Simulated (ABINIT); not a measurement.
# Si (Fd-3m) in ABINIT: settings compared, part 2 of 2

ABINIT 10.8.3 (patched build). Earlier steps stand in the parts before.

## (3) Single point, r2SCAN

run.abi reads:

```
# Pseudopotentials
pp_dirpath "./"
pseudos "Si.GGA_PBE-JTH.xml"

# Structure
acell 7.2740828278 7.2740828278 7.2740828278
rprim
     0.0000000000     0.7071067812     0.7071067812
     0.7071067812     0.0000000000     0.7071067812
     0.7071067812     0.7071067812     0.0000000000
ntypat 1
znucl 14
natom 2
typat 1 1
xcart
     5.1435532945     5.1435532945     5.1435532945
     7.7153299417     7.7153299417     7.7153299417

# Plane-wave basis
ecut 18.0
pawecutdg 36.0

# k points
kptopt 1
ngkpt 10 10 10
nshiftk 1
shiftk 0.0 0.0 0.0

# Exchange and correlation
ixc -497498
usekden 1
pawxcdev 0

# Bands and occupations
nband 8
occopt 3
tsmear 0.05 eV

# SCF cycle
nstep 100
tolvrs 1.0e-8

# Output
iomode 3
prtwf 0
prtden 0
prteig 0
prtebands 0
enunit 1
```

Potentials or basis: JTH PAW PBE v2.0.

Run with:

```console
$ abinit run.abi > log 2>&1
```

run.abo:

```text
.Version 10.8.3 of ABINIT
 Symmetries : space group Fd -3 m (#227); Bravais cF (face-center cubic)
================================================================================
 Values of the parameters that define the memory need of the present run
     intxc =       0    ionmov =       0      iscf =      17    lmnmax =       8
     lnmax =       4     mgfft =      30  mpssoang =       2    mqgrid =    3001
     natom =       2  nloc_mem =       2    nspden =       1   nspinor =       1
    nsppol =       1      nsym =      48    n1xccc =       1    ntypat =       1
    occopt =       3   xclevel =       2
       mpw =        1006          nfft =       27000          nkpt =          47
 PAW method is used; the additional fine FFT grid is defined by:
   mgfftf=        40    nfftf =     64000
================================================================================
================================================================================

--------------------------------------------------------------------------------
------------- Echo of variables that govern the present computation ------------
--------------------------------------------------------------------------------
 -outvars: echo values of preprocessed input variables --------
            acell      7.2740828278E+00  7.2740828278E+00  7.2740828278E+00 Bohr
              amu      2.80855000E+01
             ecut      1.80000000E+01 Hartree
           enunit           1
              ixc     -497498
         kptrlatt       10    0    0      0   10    0      0    0   10
          kptrlen      7.27408283E+01
            natom           2
            nband           8
            ngfft          30      30      30
          ngfftdg          40      40      40
             nkpt          47
            nstep         100
             nsym          48
           ntypat           1
           occopt           3
        pawecutdg      3.60000000E+01 Hartree
         pawxcdev           0
           prtden           0
        prtebands           0
           prteig           0
          prtkden           1
            prtwf           0
            rprim      0.0000000000E+00  7.0710678120E-01  7.0710678120E-01
                       7.0710678120E-01  0.0000000000E+00  7.0710678120E-01
                       7.0710678120E-01  7.0710678120E-01  0.0000000000E+00
          spgroup         227
           tolvrs      1.00000000E-08
           tsmear      1.83746611E-03 Hartree
            typat      1  1
          usekden           1
           useylm           1
           xangst      2.7218511846E+00  2.7218511846E+00  2.7218511846E+00
                       4.0827767770E+00  4.0827767770E+00  4.0827767770E+00
            xcart      5.1435532945E+00  5.1435532945E+00  5.1435532945E+00
                       7.7153299417E+00  7.7153299417E+00  7.7153299417E+00
             xred      4.9999999999E-01  4.9999999999E-01  4.9999999999E-01
                       7.4999999999E-01  7.4999999999E-01  7.4999999999E-01
            znucl       14.00000

================================================================================

 chkinp: Checking input parameters for consistency.

================================================================================
== DATASET  1 ==================================================================

--- !DatasetInfo
iteration_state: {dtset: 1, }
dimensions: {natom: 2, nkpt: 47, mband: 8, nsppol: 1, nspinor: 1, nspden: 1, mpw: 1006, }
cutoff_energies: {ecut:  18.0, pawecutdg:  36.0, }
electrons: {nelect:   8.00000000E+00, charge:   0.00000000E+00, occopt:   3.00000000E+00, tsmear:   1.83746611E-03, }
meta: {optdriver: 0, ionmov: 0, optcell: 0, iscf: 17, paral_kgb: 0, }
...

[... 122 lines left out ...]
entropy   :   0.00000000E+00
fermie    :   2.03152951E-01
cartesian_stress_tensor: # hartree/bohr^3
- [  6.71905026E-06,   0.00000000E+00,   0.00000000E+00, ]
- [  0.00000000E+00,   6.71905026E-06,   0.00000000E+00, ]
- [  0.00000000E+00,   0.00000000E+00,   6.71905026E-06, ]
pressure_GPa:  -1.9768E-01
xred      :
- [  5.0000E-01,   5.0000E-01,   5.0000E-01, Si]
- [  7.5000E-01,   7.5000E-01,   7.5000E-01, Si]
cartesian_forces: # hartree/bohr
- [  2.09399617E-28,   2.09399617E-28,  -4.18799234E-28, ]
- [ -2.09399617E-28,  -2.09399617E-28,   4.18799234E-28, ]
force_length_stats: {min:   5.12922214E-28, max:   5.12922214E-28, mean:   5.12922214E-28, }
...

 Integrated electronic density in atomic spheres:
 ------------------------------------------------
 Atom  Sphere_radius  Integrated_density
    1        1.90945          1.52343334
    2        1.90945          1.52343334

================================================================================

 ----iterations are completed or convergence reached----

 Mean square residual over all n,k,spin=   31.726E-10; max=  10.579E-07
 reduced coordinates (array xred) for    2 atoms
       0.499999999992      0.499999999992      0.499999999992
       0.749999999992      0.749999999992      0.749999999992
 rms dE/dt=  2.5639E-27; max dE/dt=  4.3082E-27; dE/dt below (all hartree)
    1       0.000000000000      0.000000000000     -0.000000000000
    2       0.000000000000      0.000000000000      0.000000000000

 cartesian coordinates (angstrom) at end:
    1      2.72185118464835     2.72185118464835     2.72185118464835
    2      4.08277677699497     4.08277677699497     4.08277677699497

 cartesian forces (hartree/bohr) at end:
    1      0.00000000000000     0.00000000000000    -0.00000000000000
    2     -0.00000000000000    -0.00000000000000     0.00000000000000
 frms,max,avg= 2.9613578E-28 4.1879923E-28   0.000E+00  0.000E+00  0.000E+00 h/b

 cartesian forces (eV/Angstrom) at end:
    1      0.00000000000000     0.00000000000000    -0.00000000000000
    2     -0.00000000000000    -0.00000000000000     0.00000000000000
 frms,max,avg= 1.5227914E-26 2.1535522E-26   0.000E+00  0.000E+00  0.000E+00 e/A
 length scales=  7.274082827800  7.274082827800  7.274082827800 bohr
              =  3.849278860081  3.849278860081  3.849278860081 angstroms
 Fermi (or HOMO) energy (eV) =   5.52807   Average Vxc (eV)=  -9.99495
 Eigenvalues (   eV  ) for nkpt=  47  k points:
 kpt#   1, nband=  8, wtk=  0.00100, kpt=  0.0000  0.0000  0.0000 (reduced coord)
  -7.34347    5.15009    5.15009    5.15009    7.89833    7.89833    7.89833    9.01311
 prteigrs : prtvol=0 or 1, do not print more k-points.

--- !EnergyTerms
iteration_state     : {dtset: 1, }
comment             : Components of total free energy in Hartree
kinetic             :  2.99975522720416E+00
hartree             :  5.51609871243380E-01
xc                  : -4.54655116349441E+00
Ewald energy        : -8.37832950983799E+00
psp_core            :  2.78208639717858E-01
local_psp           : -2.31105402049700E+00
PAW spherical_terms :  7.07916461073459E+00
internal            : -4.32719634492942E+00
'-kT*entropy'       : -1.24810693542271E-07
total_energy        : -4.32719646974011E+00
total_energy_eV     : -1.17749014500344E+02
...

--- !EnergyTermsDC
iteration_state     : {dtset: 1, }
comment             : '"Double-counting" decomposition of free energy'
band_energy         : -3.87681218833021E-02
Ewald energy        : -8.37832950983799E+00
psp_core            :  2.78208639717858E-01
xc_dc               : -1.55206589337985E+00
PAW spherical_terms :  5.36376058849805E+00
internal            : -4.32719429688524E+00
'-kT*entropy'       : -1.24810693542271E-07
total_energy_dc     : -4.32719442169593E+00
total_energy_dc_eV  : -1.17748958770222E+02
...

--- !EnergyTermsWithPAWCore
iteration_state     : {dtset: 1, }
comment             : 'Components of total free energy, including PAW core contributions'
Total energy        : -5.80310850251730E+02
Total energy DC     : -5.80310848203686E+02
Total energy (eV)   : -1.57910626889335E+04
Total energy DC (eV): -1.57910626332033E+04
...

 Cartesian components of stress tensor (hartree/bohr^3)
  sigma(1 1)=  6.71905026E-06  sigma(3 2)=  0.00000000E+00
  sigma(2 2)=  6.71905026E-06  sigma(3 1)=  0.00000000E+00
  sigma(3 3)=  6.71905026E-06  sigma(2 1)=  0.00000000E+00

-Cartesian components of stress tensor (GPa)         [Pressure= -1.9768E-01 GPa]
- sigma(1 1)=  1.97681284E-01  sigma(3 2)=  0.00000000E+00
- sigma(2 2)=  1.97681284E-01  sigma(3 1)=  0.00000000E+00
- sigma(3 3)=  1.97681284E-01  sigma(2 1)=  0.00000000E+00

== END DATASET(S) ==============================================================
================================================================================

 -outvars: echo values of variables after computation  --------
            acell      7.2740828278E+00  7.2740828278E+00  7.2740828278E+00 Bohr
           etotal     -4.3271944217E+00
            fcart      2.0939961688E-28  2.0939961688E-28 -4.1879923375E-28
                      -2.0939961688E-28 -2.0939961688E-28  4.1879923375E-28
            rprim      0.0000000000E+00  7.0710678120E-01  7.0710678120E-01
                       7.0710678120E-01  0.0000000000E+00  7.0710678120E-01
                       7.0710678120E-01  7.0710678120E-01  0.0000000000E+00
           strten      6.7190502592E-06  6.7190502592E-06  6.7190502592E-06
                       0.0000000000E+00  0.0000000000E+00  0.0000000000E+00
           xangst      2.7218511846E+00  2.7218511846E+00  2.7218511846E+00
                       4.0827767770E+00  4.0827767770E+00  4.0827767770E+00
             xred      4.9999999999E-01  4.9999999999E-01  4.9999999999E-01
                       7.4999999999E-01  7.4999999999E-01  7.4999999999E-01
 Calculation completed.
```

Hardware: 1 thread of Arm Neoverse V2, shared host.

Results:

```yaml
Free_energy: -117.7490 eV
Pressure: -0.2 GPa
Band_gap_on_the_k_mesh: 0.79 eV, indirect (least direct gap 2.75 eV)
Valence_electrons_inside_the_program's_atomic_spheres: Si 1.52 (radii [1.0104] Å)
```

Levels at points of the mesh, in eV from the valence-band top:
| k point | band 1 | band 2 | band 3 | band 4 | band 5 | band 6 | band 7 | band 8 |
| --- | --- | --- | --- | --- | --- | --- | --- | --- |
| (0.00, 0.00, 0.00) | -12.49 | 0.00 | 0.00 | 0.00 | 2.75 | 2.75 | 2.75 | 3.86 |
| (0.50, 0.00, 0.00) | -10.06 | -7.25 | -1.27 | -1.27 | 1.85 | 3.60 | 3.60 | 8.32 |
| (0.50, 0.50, 0.00) | -8.15 | -8.15 | -3.00 | -3.00 | 0.93 | 0.93 | 10.82 | 10.82 |

Caveat: totals of a meta-GGA on PAW files have another zero than those of a GGA; the PAW data sets were made with another functional, which shifts forces and pressure a little.

## (4) Single point, PBE

run.abi reads:

```
# Pseudopotentials
pp_dirpath "./"
pseudos "Si.GGA_PBE-JTH.xml"

# Structure
acell 3*1.0 Angstrom
rprim
     0.0000000000     2.7218511865     2.7218511865
     2.7218511865     0.0000000000     2.7218511865
     2.7218511865     2.7218511865     0.0000000000
ntypat 1
znucl 14
natom 2
typat 1 1
xred
     0.5000000000     0.5000000000     0.5000000000
     0.7500000000     0.7500000000     0.7500000000

# Plane-wave basis
ecut 15.0
pawecutdg 30.0

# k points
kptopt 1
ngkpt 3 3 3
nshiftk 1
shiftk 0.0 0.0 0.0

# Exchange and correlation
ixc 11

# Bands and occupations
nband 8
occopt 3
tsmear 0.00183747

# SCF cycle
nstep 100
tolvrs 1.0e-9

# Output
iomode 3
prtwf 0
prtden 0
prteig 0
prtebands 0
enunit 2
prtvol 2
```

Run with:

```console
$ abinit run.abi > log 2>&1
```

Results (log left out):

```yaml
Free_energy: -216.3484 eV
Pressure: 3.2 GPa
Band_gap_on_the_k_mesh: 0.71 eV, indirect (least direct gap 2.52 eV)
Valence_electrons_inside_the_program's_atomic_spheres: Si 1.56 (radii [1.0104] Å)
```

Levels at points of the mesh, in eV from the valence-band top:
| k point | band 2 | band 3 | band 4 | band 5 | band 6 | band 7 |
| --- | --- | --- | --- | --- | --- | --- |
| (0.00, 0.00, 0.00) | 0.00 | 0.00 | 0.00 | 2.52 | 2.52 | 2.52 |

Caveat: the k mesh is coarse (spacing up to 0.67 Å⁻¹), so the values aren't converged; an odd mesh through Γ misses points on the zone boundary, where band edges often lie.

## (5) Summary

```csv
level,k mesh,cutoff (eV),fine-grid cutoff,mesh quality,gap on the mesh (eV),pressure (GPa)
PBE,5 × 5 × 5,408,816.342 eV,not flagged,0.60,1.4
r2SCAN,10 × 10 × 10,490,979.61 eV,not flagged,0.79,-0.2
PBE,3 × 3 × 3,408,816.342 eV,coarse,0.71,3.2
```

Alike in all rows: task single point; potentials or basis JTH PAW PBE v2.0; no spin polarisation; cell as given; smearing fermi-dirac 0.05 eV.

Caveats: some runs use coarse meshes; an odd mesh through Γ misses points on the zone boundary, where band edges often lie (some runs); totals of a meta-GGA on PAW files have another zero than those of a GGA (some runs); the PAW data sets were made with another functional, which shifts forces and pressure a little (some runs).

Absolute energies hang on the potentials; compare differences alone.
